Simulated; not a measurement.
**AlGaN₂: the gap under strain, fitted and tested**

Plane-wave DFT, PBE, scalar-relativistic PAW potentials, cutoff 420 eV, no spin-orbit coupling; no spin polarisation. AlGaN₂ in space group P-4m2, a structure that wasn't matched to a measured phase. Biaxial strain in the a-b plane; c and atoms relaxed (conventional cell); Kohn–Sham gaps sought over the whole zone.

| strain (%) | space group | gap (eV) |
| --- | --- | --- |
| -6.0 | P-4m2 | 2.854 |
| -4.0 | P-4m2 | 2.798 |
| -2.0 | P-4m2 | 2.726 |
| +0.0 | P-4m2 | 2.645 |
| +2.0 | P-4m2 | 2.560 |
| +4.0 | P-4m2 | 2.399 |
| +6.0 | P-4m2 | ? |

Task: Fit the given gaps and predict the missing one.

Result: Next to zero the slopes are -40 meV per % on the compressed side and -42 on the stretched side. No break shows at zero, so all given rows go into a parabola: E_g = 2.647 -0.0490 ε -0.00258 ε² eV (ε in %; scatter 11 meV). At +6.0 % this gives 2.260 eV; the run gave 2.189 eV, 71 meV away. The fit is poor: the slope drops sharply between +2.0 and +4.0 %, the mark of another band or valley taking over an edge, which one smooth curve can't follow.

Cost: about 2.8 core-minutes for the runs cited, on Arm Neoverse V2 (shared hosts).